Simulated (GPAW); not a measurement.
# ZnS (Wurtzite-2H) (P6_3mc) in GPAW: settings compared, part 2 of 3

GPAW 26.7.0. Earlier steps stand in the parts before.

## 3. Single point, PBE

Input file run.py:

```python
from ase.dft.bandgap import bandgap
from ase.io import read, write
from ase.units import GPa
from gpaw import GPAW, PW

atoms = read('ZnS.cif')

calc = GPAW(mode=PW(500),
            xc='PBE',
            kpts={'size': (6, 6, 3), 'gamma': True},
            occupations={'name': 'fermi-dirac', 'width': 0.05},
            nbands=31,
            convergence={'density': 1e-05, 'energy': 1e-05},
            maxiter=75,
            txt='gpaw.txt')
atoms.calc = calc
energy = atoms.get_potential_energy()
forces = atoms.get_forces()
stress = atoms.get_stress()
calc.write('gs.gpw')
write('result.traj', atoms)
print(f'Energy: {energy:.6f} eV')
print('Forces (eV/A):')
print(forces.round(4))
print('Stress (GPa):', (stress / GPa).round(3))
print('Fermi level:', round(calc.get_fermi_level(), 4), 'eV')
print(f'Gap: {bandgap(calc)[0]:.4f} eV, direct: {bandgap(calc, direct=True)[0]:.4f} eV')
```

Input file ZnS.cif:

```cif
data_ZnS
_cell_length_a 3.81100000
_cell_length_b 3.81100000
_cell_length_c 6.23400000
_cell_angle_alpha 90.00000000
_cell_angle_beta 90.00000000
_cell_angle_gamma 120.00000000
_space_group_name_H-M_alt 'P6_3mc'
_space_group_name_Hall 'P 6c -2c'
_space_group_IT_number 186
loop_
_space_group_symop_operation_xyz
'x,y,z'
'x-y,x,z+1/2'
'-y,x-y,z'
'-x,-y,z+1/2'
'-x+y,-x,z'
'y,-x+y,z+1/2'
'y,x,z+1/2'
'x,x-y,z'
'x-y,-y,z+1/2'
'-y,-x,z'
'-x,-x+y,z+1/2'
'-x+y,y,z'
loop_
_atom_site_label
_atom_site_type_symbol
_atom_site_symmetry_multiplicity
_atom_site_Wyckoff_symbol
_atom_site_fract_x
_atom_site_fract_y
_atom_site_fract_z
_atom_site_occupancy
Zn1 Zn 2 b 0.6666666667 0.3333333333 0.5000000000 1
S1 S 2 b 0.6666666667 0.3333333333 0.8850000000 1
```

Potentials or basis: GPAW PAW data sets (gpaw-data 1.2.1), pw.

The run is started by

```sh
> OMP_NUM_THREADS=1 python run.py
```

The run converged. Its results:

```
Free energy            : -13.7868 eV
Pressure               : 2.2 GPa
Largest force          : 0.329 eV/Å
Band gap on the k mesh : 2.24 eV, direct
```

Forces on the atoms (eV/Å):
```
Zn   0.000  0.000  0.329
Zn   0.000  0.000  0.329
S    0.000  0.000 -0.329
S    0.000  0.000 -0.329
```

Stress tensor (GPa, compression positive):
```
2.94 0.00 0.00
0.00 2.94 0.00
0.00 0.00 0.81
```

Levels at points of the mesh, in eV from the valence-band top:
```tsv
k point	band 15	band 16	band 17	band 18	band 19	band 20	band 21	band 22
(0.00, 0.00, 0.00)	-0.86	-0.01	-0.01	0.00	2.24	2.99	6.28	6.28
(0.50, 0.50, 0.00)	-3.15	-2.25	-1.56	-0.98	3.61	4.26	5.17	7.10
```

Caveat: the cutoff is short for stress and forces, so pressures can be off by a GPa or more. PBE gaps usually lie below the measured ones, often by a third to a half.

## 4. Single point, PBE

Changes to run.py since step 3:

```diff
@@ -1,3 +1,4 @@
 from ase.dft.bandgap import bandgap
-from ase.io import read, write
+from ase.io import write
+from ase.spacegroup import crystal
 from ase.units import GPa
@@ -5,7 +6,14 @@
 
-atoms = read('ZnS.cif')
+# Zn 2b
+# S 2b
+atoms = crystal(['Zn', 'S'],
+                basis=[[0.6666666667, 0.3333333333, 0.5],
+                       [0.6666666667, 0.3333333333, 0.885]],
+                spacegroup=186, setting=1,  # P6_3mc
+                cellpar=[3.811, 3.811, 6.234, 90.0, 90.0, 120.0],
+                primitive_cell=True)
 
-calc = GPAW(mode=PW(500),
+calc = GPAW(mode=PW(600),
             xc='PBE',
-            kpts={'size': (6, 6, 3), 'gamma': True},
+            kpts={'size': (4, 4, 3), 'gamma': True},
             occupations={'name': 'fermi-dirac', 'width': 0.05},
@@ -13,3 +21,3 @@
             convergence={'density': 1e-05, 'energy': 1e-05},
-            maxiter=75,
+            maxiter=60,
             txt='gpaw.txt')
```

Potentials or basis: GPAW PAW data sets (gpaw-data 1.2.1), pw.

The run is started by

```sh
> OMP_NUM_THREADS=1 python run.py
```

gpaw.txt:

```text
__  _  _
 | _ |_)|_||  |
 |__||  | ||/\| - 26.7.0

Input parameters:
  mode=PW(ecut=600.0),
  convergence={'density': 1e-05, 'energy': 1e-05},
  kpts=MonkhorstPack(size=(4, 4, 3), gamma=True),
  maxiter=60,
  nbands=31,
  occupations=Occupations(name='fermi-dirac', width=0.05),
  xc=XC(name='PBE')

Diagonalizing LCAO Hamiltonian
Converting LCAO to pw mode

            S

            Zn
        S

        Zn

Atoms  # Å, Bohr magnetons
|   | symbol |         x |        y |        z |    initial magnetic moments |
|---|--------|-----------|----------|----------|-----------------------------|
| 0 |     Zn |  1.905500 | 1.100141 | 3.117000 | ( 0.0000,  0.0000,  0.0000) |
| 1 |     Zn | -0.000000 | 2.200282 | 0.000000 | ( 0.0000,  0.0000,  0.0000) |
| 2 |      S |  1.905500 | 1.100141 | 5.517090 | ( 0.0000,  0.0000,  0.0000) |
| 3 |      S | -0.000000 | 2.200282 | 2.400090 | ( 0.0000,  0.0000,  0.0000) |

Unit cell  # Å
[... 162 lines left out ...]
Energy contributions:
  Kinetic:          23.550256
  Coulomb:         -19.771633
  Zero:              0.105306
  External:          0.000000
  Xc:              -17.638855
  Entropy:          -0.000000
  Spinorbit:         0.000000
  ----------------------------
  Free energy:     -13.754926
  Extrapolated:    -13.754926

dipole moment: (0.000002, -0.000001, -7.471399)  # |e|*Ang

Fermi level: 4.866
Eigenvalues  # (at kpt = [0.000, 0.000, 0.000])
| band index |      eig [eV] | occ [0-2] |
|------------|---------------|-----------|
|          0 |        -9.360 |     2.000 |
|        ... |               |           |
|         10 |        -1.971 |     2.000 |
|         11 |        -1.812 |     2.000 |
|         12 |        -1.331 |     2.000 |
|         13 |         2.976 |     2.000 |
|         14 |         2.976 |     2.000 |
|         15 |         3.822 |     2.000 |
[... 8 lines left out ...]
|         24 |        11.407 |     0.000 |
|         25 |        13.129 |     0.000 |
|        ... |               |           |
|         30 |        16.282 |     0.000 |

Gap: 2.238 eV
Transition (v -> c):
  (s=0, k=0, n=17, [0.00, 0.00, 0.00]) -> (s=0, k=0, n=18, [0.00, 0.00, 0.00])
No difference between direct/indirect transitions

Forces  # eV/Ang
|        x |        y |        z |
|----------|----------|----------|
| -0.00000 | -0.00000 |  0.34174 |  # Zn   0
| -0.00000 |  0.00000 |  0.34170 |  # Zn   1
|  0.00000 | -0.00000 | -0.34182 |  # S    2
|  0.00000 |  0.00000 | -0.34169 |  # S    3

Stress tensor  # eV/Ang^3
|         x |         y |         z |
|-----------|-----------|-----------|
| -0.021100 |  0.000000 |  0.000000 |
|  0.000000 | -0.021100 |  0.000000 |
|  0.000000 |  0.000000 | -0.005363 |

# Writing to gs.gpw (mode='')
```

stdout:

```text
Energy: -13.754926 eV
Forces (eV/A):
[[-0.     -0.      0.3417]
 [-0.      0.      0.3417]
 [ 0.     -0.     -0.3418]
 [ 0.      0.     -0.3417]]
Stress (GPa): [-3.381 -3.381 -0.859  0.     0.     0.   ]
Fermi level: 4.8658 eV
Gap: 2.2382 eV, direct: 2.2382 eV
```

Hardware: 1 thread of Intel Xeon Platinum 8259CL at 2.50GHz (Skylake/Cascade Lake), shared host.

What came out:

```
Free energy            : -13.7549 eV
Pressure               : 2.5 GPa
Largest force          : 0.342 eV/Å
Band gap on the k mesh : 2.24 eV, direct
```

Forces on the atoms (eV/Å):
```
Zn   0.000  0.000  0.342
Zn   0.000  0.000  0.342
S    0.000  0.000 -0.342
S    0.000  0.000 -0.342
```

Caveat: the k mesh is coarse (spacing up to 0.48 Å⁻¹), so the values aren't converged. As with any semilocal functional, this PBE gap is likely too small.

## 5. Relaxation of cell and atoms, PBEsol

Input file run.py:

```python
from ase import Atoms
from ase.filters import FrechetCellFilter
from ase.io import write
from ase.optimize import BFGS
from gpaw import GPAW, PW, setup_paths

setup_paths.insert(0, '.')

atoms = Atoms(['Zn', 'Zn', 'S', 'S'],
              cell=[[3.811, 0.0, 0.0],
                    [-1.9055, 3.3004228138, 0.0],
                    [0.0, 0.0, 6.234]],
              scaled_positions=[[0.6666666667, 0.3333333333, 0.5],
                                [0.3333333333, 0.6666666667, 0.0],
                                [0.6666666667, 0.3333333333, 0.885],
                                [0.3333333333, 0.6666666667, 0.385]],
              pbc=True)

calc = GPAW(mode=PW(600),
            xc='PBEsol',
            kpts={'size': (5, 5, 3), 'gamma': True},
            occupations={'name': 'fermi-dirac', 'width': 0.05},
            nbands=31,
            convergence={'density': 1e-05, 'forces': 0.0001},
            maxiter=150,
            txt='gpaw.txt')
atoms.calc = calc
opt = BFGS(FrechetCellFilter(atoms), trajectory='relax.traj', logfile='-')
done = opt.run(fmax=0.02, steps=60)
calc.write('gs.gpw')
write('result.traj', atoms)
print('Converged:', done)
print('Cell:', atoms.cell.cellpar().round(4))
print('Volume:', round(atoms.get_volume(), 4))
print(atoms.get_scaled_positions().round(5))
```

Potentials or basis: PAW data sets generated in the run's folder for this functional, pw.

The run is started by

```sh
> gpaw-setup -f PBEsol S Zn
> OMP_NUM_THREADS=1 python run.py
```

Results (log left out):

| Quantity | Value |
| --- | --- |
| Free energy | -15.2973 eV |
| Relaxed volume | 19.21 Å³/atom |
| Relaxed cell | a = 3.785 Å, b = 3.785 Å, c = 6.195 Å, α = 90.00°, β = 90.00°, γ = 120.00° |
| Space group after relaxing (to 0.05 Å) | P6_3mc (No. 186) |
| Energy gained by relaxing | 6.8 meV/atom |
| Ionic steps | 9 |
| Pressure after relaxing | 0.1 GPa |
| Largest force after relaxing | 0.019 eV/Å |
| Band gap on the k mesh | 2.16 eV, direct |

Forces in eV/Å, atoms in the order of the input:
```
Zn   0.000  0.000  0.019
Zn   0.000  0.000  0.019
S    0.000  0.000 -0.019
S    0.000  0.000 -0.019
```

Step by step:
```tsv
step	energy change (eV)	largest force (eV/Å)	pressure (GPa)	volume (Å³)
1	0.0000	0.3155	-1.25	78.41
2	-0.0067	0.2742	-1.18	78.28
3	-0.0243	0.0942	-0.36	77.32
4	-0.0258	0.0021	-0.51	77.47
5	-0.0260	0.0018	-0.45	77.40
6	-0.0269	0.0002	0.08	76.87
7	-0.0270	0.0071	0.11	76.85
8	-0.0270	0.0146	0.11	76.85
9	-0.0271	0.0187	0.09	76.86
```

Final structure:
```xyz
4
Lattice="3.7850 0.0000 0.0000 -1.8925 3.2779 0.0000 0.0000 0.0000 6.1949" Properties=species:S:1:pos:R:3 pbc="T T T"
Zn    1.8925    1.0926    3.1282
Zn    0.0000    2.1853    0.0307
S     1.8925    1.0926    5.4518
S     0.0000    2.1853    2.3543
```

Levels at points of the mesh, in eV from the valence-band top:
| k point | band 14 | band 15 | band 16 | band 17 | band 18 | band 19 | band 20 | band 21 | band 22 | band 23 |
| --- | --- | --- | --- | --- | --- | --- | --- | --- | --- | --- |
| (0.00, 0.00, 0.00) | -0.94 | -0.94 | -0.07 | 0.00 | 0.00 | 2.16 | 2.99 | 6.16 | 6.16 | 6.45 |

Caveat: the real-space grid changes only in steps as the cell moves. A hybrid or GW would open this gap; PBEsol tends to underestimate it.

(Part 2 of 3 ends here.)
